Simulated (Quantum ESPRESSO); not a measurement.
A run of Quantum ESPRESSO 7.5 is set up as follows.

pw.in

```
&CONTROL
  calculation = 'scf'
  prefix = 'pwscf'
  outdir = './tmp'
  pseudo_dir = './pseudo'
  tprnfor = .true.
  tstress = .true.
  disk_io = 'low'
/
&SYSTEM
  ibrav = 0
  celldm(1) = 8
  nat = 6
  ntyp = 3
  ecutwfc = 60
  ecutrho = 480
  nbnd = 33
  occupations = 'smearing'
  smearing = 'fd'
  degauss = 0.00367493
/
&ELECTRONS
  conv_thr = 1.2d-09
  electron_maxstep = 120
  mixing_beta = 0.5
/
ATOMIC_SPECIES
Ti    47.8670 ti_pbe_v1.4.uspp.F.UPF
Cl    35.4500 cl_pbe_v1.4.uspp.F.UPF
N     14.0070 N.pbe-n-radius_5.UPF
CELL_PARAMETERS alat
  0.7695909642538   0.0000000000000   0.0000000000000
  0.0000000000000   0.9299814690815   0.0000000000000
  0.0000000000000   0.0000000000000   1.8431916188069
ATOMIC_POSITIONS crystal
Ti     0.5000000000    0.0000000000    0.9000000000
Ti     0.0000000000    0.5000000000    0.1000000000
Cl     0.0000000000    0.0000000000    0.6700000000
Cl     0.5000000000    0.5000000000    0.3300000000
N      0.0000000000    0.0000000000    0.0500000000
N      0.5000000000    0.5000000000    0.9500000000
K_POINTS automatic
8 7 4 0 0 0
```

Contents of pp_density.in:

```
&INPUTPP
  prefix = 'pwscf'
  outdir = './tmp'
  filplot = 'density.dat'
  plot_num = 0
/
&PLOT
  nfile = 1
  filepp(1) = 'density.dat'
  iflag = 3
  output_format = 6
  fileout = 'density.cube'
/
```

Contents of pp_potential.in:

```
&INPUTPP
  prefix = 'pwscf'
  outdir = './tmp'
  filplot = 'potential.dat'
  plot_num = 11
/
&PLOT
  nfile = 1
  filepp(1) = 'potential.dat'
  iflag = 3
  output_format = 6
  fileout = 'potential.cube'
/
```

Potentials or basis: SSSP 1.3 efficiency PBE.

The run is started by

```console
$ OMP_NUM_THREADS=1 mpirun -n 2 pw.x -nk 2 -in pw.in > pw.out
$ OMP_NUM_THREADS=1 mpirun -n 1 pp.x -in pp_density.in > pp_density.out
$ OMP_NUM_THREADS=1 mpirun -n 1 pp.x -in pp_potential.in > pp_potential.out
```

Task: Estimate the largest force.

Result: 0.525 eV/Å.

Task: Estimate the band gap on the k mesh.

Result: 0.61 eV, direct.

Forces on the atoms (eV/Å):
```
Ti   0.000  0.000  0.525
Ti   0.000  0.000 -0.525
Cl   0.000  0.000 -0.381
Cl   0.000  0.000  0.381
N    0.000  0.000 -0.057
N    0.000  0.000  0.057
```

Caveat: an odd mesh through Γ misses points on the zone boundary, where band edges often lie.

The PBE single point behind this (6 atoms in its input) took 2.6 min of wall time on 2 MPI ranks of Intel Xeon Platinum 8488C (Sapphire Rapids). The host was shared, so the time is rough.
